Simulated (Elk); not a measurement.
Polar Kerr spectrum of MnIr (R-3m)

```xyz
2
Lattice="1.3246 0.7648 4.2399 -1.3246 0.7648 4.2399 0.0000 -1.5295 4.2399" Properties=species:S:1:pos:R:3 pbc="T T T"
Mn    0.0000    0.0000    6.3598
Ir    0.0000    0.0000    0.0000
```

Geometry: a structure from the Materials Project; nothing is relaxed.

Settings: LDA, 13×13×13 k mesh, Fermi–Dirac smearing of 0.05 eV. Elk is version 11.2.3 with local patches, all-electron APW+lo. Site moments are integrated in spheres about the atoms. Seed fields start moments on Mn1↑.

Spin–orbit coupling is on, with moments along z. The ground state is converged again, to looser thresholds, on a 19×19×19 mesh, where the moments are read and the optical conductivity of independent particles is summed with a Lorentzian width of 0.3 eV and a Drude term of the same width. θ + iε = −σxy/(σxx √(1 + 4πiσxx/ω)) for light along z, polarised along x, and the spin magnetisation along +z, which has the majority spins' angular momentum along −z.

| ħω (eV) | rotation θ (°) | ellipticity ε (°) | Re σxx (10¹⁵ s⁻¹) | ω Im σxy (10³⁰ s⁻²) |
| --- | --- | --- | --- | --- |
| 0.40 | -0.016 | +0.027 | 14.04 | +0.064 |
| 0.70 | -0.033 | +0.034 | 10.39 | +0.099 |
| 1.00 | -0.037 | +0.036 | 9.62 | +0.097 |
| 1.30 | -0.067 | +0.061 | 9.58 | +0.178 |
| 1.60 | -0.105 | +0.036 | 9.42 | +0.331 |
| 1.90 | -0.114 | +0.004 | 9.14 | +0.394 |
| 2.20 | -0.124 | -0.039 | 8.83 | +0.455 |
| 2.49 | -0.057 | -0.071 | 8.39 | +0.197 |
| 2.79 | -0.029 | -0.036 | 7.66 | +0.084 |
| 3.09 | -0.010 | -0.003 | 6.79 | +0.032 |
| 3.39 | -0.046 | +0.077 | 5.98 | +0.227 |
| 3.69 | -0.182 | +0.076 | 5.43 | +0.583 |
| 3.99 | -0.248 | -0.082 | 5.33 | +0.616 |
| 4.29 | -0.165 | -0.213 | 5.20 | +0.270 |
| 4.59 | -0.013 | -0.254 | 4.88 | -0.207 |
| 4.89 | +0.107 | -0.162 | 4.54 | -0.427 |
| 5.19 | +0.102 | -0.048 | 4.27 | -0.288 |
| 5.49 | +0.066 | -0.016 | 3.97 | -0.161 |
| 5.79 | +0.046 | +0.008 | 3.68 | -0.086 |
| 6.09 | +0.028 | +0.015 | 3.40 | -0.041 |
| 6.39 | +0.016 | +0.049 | 3.21 | +0.006 |
| 6.68 | -0.043 | +0.047 | 3.13 | +0.094 |
| 6.98 | -0.040 | +0.026 | 3.05 | +0.071 |

Question: What spin and orbital moments go with this spectrum?

Answer: Site moments (μB): Mn1 0.96, Ir2 -0.02. Cell moment 1.00 μB. Orbital moments in the spheres (μB, signed like the spin moments): Mn1 +0.030, Ir2 -0.009.

Elk makes no search for lower states. An unnamed-code run of the same cell ends with similar spin moments, but no second code checked the orbital moments or the optical spectrum, which moves with the basis, the empty states and the mesh. Elk adds the coupling by second variation, which makes splittings of heavy p states low. The magnetic state is the one that this cell and start allow. It needn't be the compound's measured order, which may need a larger cell or be absent.

The Elk run behind this (2 atoms in its input) took 24 min on 2 threads of Arm Neoverse V1. The command was `OMP_NUM_THREADS=2 elk`. The host was shared, so the time is rough.
